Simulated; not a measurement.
## La3In under changes of volume

One of the cells (33.358 Å³/atom); the others are scaled copies at fixed shape and fractional positions:

```
La In
1.0
     5.11000    0.00000    0.00000
     0.00000    5.11000    0.00000
     0.00000    0.00000    5.11000
La In
3 1
Direct
  0.50000 0.50000 0.00000
  0.50000 0.00000 0.50000
  0.00000 0.50000 0.50000
  0.00000 0.00000 0.00000
```

| Property | Result |
| --- | --- |
| Program | unnamed code |
| Functional | PBEsol |
| Potentials or basis | all-electron LAPW, scalar-relativistic |
| Cutoff | 132 eV (chosen from the basis error) |
| Basis error allowed | 0.001 eV/atom |
| k mesh | 5 × 5 × 5 |
| Occupations | fermi-dirac, width 0.05 eV |
| Spin | no spin polarisation |

| volume (Å³/atom) | energy over the lowest point (meV/atom) | pressure (GPa) |
| --- | --- | --- |
| 31.357 | 0.00 | -0.9 |
| 32.024 | 5.33 | -1.7 |
| 32.691 | 13.92 | -2.4 |
| 33.358 | 25.44 | -3.1 |
| 34.025 | 39.59 | -3.7 |
| 34.693 | ? | ? |
| 35.360 | 74.75 | -4.7 |

What does the run at 34.693 Å³/atom give?

Energy over the lowest point 56.11 meV/atom; pressure -4.2 GPa.

Worked out: A Birch-Murnaghan fit of order 3 (a polynomial in V^(-2/3)) to the other rows has its minimum at 30.73 Å³/atom, just outside them, with B0 = V·E''(V) = 45 GPa and B' = 4.0. It gives 56.12 meV/atom at 34.693 Å³/atom, against the run's 56.11, and -dE/dV = -4.2 GPa, against -4.2.

Energies are extrapolated to zero smearing.

Cost: 7 timed runs behind this (PBEsol single point; inputs of 4 atoms) needed 3.6 s of wall time each, on 4 threads of Arm Neoverse V2. Launch command: `dft run input.yaml --threads 4 --pin off --max-ram 12288MiB --backend cpu --events-out ev --progress --plain --runs-dir out`. The hosts were shared, and the program was a development build.
